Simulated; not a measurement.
## Notes on Zr3Sn

```
CELL_PARAMETERS angstrom
5.66726 0.00000 0.00000
0.00000 5.66726 0.00000
0.00000 0.00000 5.66726
ATOMIC_POSITIONS crystal
Sn 0.00000 0.00000 0.00000
Sn 0.50000 0.50000 0.50000
Zr 0.25000 0.00000 0.50000
Zr 0.50000 0.75000 0.00000
Zr 0.75000 0.00000 0.50000
Zr 0.50000 0.25000 0.00000
Zr 0.00000 0.50000 0.75000
Zr 0.00000 0.50000 0.25000
```

Single point with PBE, no spin polarisation. Cutoff 420 eV, PAW datasets, 6×6×6 Γ-centred k mesh, fermi-dirac filling (width 0.1 eV).

Question: Are the atoms at rest?

Answer: The forces vanish by the symmetry of the sites.

Question: Is there a gap?

Answer: It is a metal, with about 11 states/eV a cell as the mean within 0.25 eV of the Fermi level, mostly Zr d (84 %).

Question: What does the stress say?

Answer: The pressure is -1.3 GPa (compression positive), so with the atoms held at these fractions the cell would first shrink.

Question: Which element gives electrons and which takes them?

Answer: Bader charges in e: Zr +0.49, Sn -1.48. In the mean Zr gives up most and Sn takes most.

Question: Is it stable against the elements?

Answer: -0.36 eV an atom against the elements' usual phases (free molecules for gases, crystals otherwise, with no correction for O₂ or N₂), so it is bound against them; other compounds may still compete. Relaxing would lower it.

Origin: a database entry at a rescaled volume. Caveats: many states at the Fermi level without spin polarisation, so a magnetic state may lie lower.

Time and hardware: the run behind this (8 atoms in its input) took 73 s of wall time on one thread (processor not recorded). The program was a development build.
